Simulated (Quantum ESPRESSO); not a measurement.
NbRu under changes of volume

One of the cells (15.210 Å³/atom); the others are scaled copies at fixed shape and fractional positions:

```
Ru Nb
1.0
     3.00000    0.00000    0.00000
     0.00000    3.00000    0.00000
     0.00000    0.00000    3.38000
Ru Nb
1 1
Direct
  0.50000 0.50000 0.50000
  0.00000 0.00000 0.00000
```

- Program: Quantum ESPRESSO 7.5
- Functional: PBEsol
- Potentials or basis: GBRV 1.5 PBEsol
- Cutoff: 612 eV
- Density cutoff: 4898 eV
- k mesh: 9 × 9 × 8
- Occupations: fermi-dirac, width 0.05 eV
- Spin: no spin polarisation

```tsv
volume (Å³/atom)	energy over the lowest point (meV/atom)	pressure (GPa)
14.297	?	?
14.602	41.01	16.1
14.906	16.34	9.8
15.210	3.03	4.1
15.514	0.00	-1.1
15.818	6.26	-5.8
16.123	20.92	-10.0
```

Question: What does the run at 14.297 Å³/atom give?

Answer: Energy over the lowest point 78.30 meV/atom; pressure 23.1 GPa.

Worked out: A Birch-Murnaghan fit of order 3 (a polynomial in V^(-2/3)) to the other rows has its minimum at 15.46 Å³/atom with B0 = V·E''(V) = 253 GPa and B' = 4.2 at fixed shape and positions, which overstates the stiffness. It gives 78.46 meV/atom at 14.297 Å³/atom, against the run's 78.30, and -dE/dV = 23.2 GPa, against 23.1.

Energies are extrapolated to zero smearing.

Timing: 7 timed runs behind this (PBEsol single point; inputs of 2 atoms) needed 22 to 24 s of wall time each (median 22 s), on 2 MPI ranks of Arm Neoverse N1. Launch command: `OMP_NUM_THREADS=1 mpirun -n 2 pw.x -nk 2 -in pw.in > pw.out`. The hosts were shared, so the times are rough.
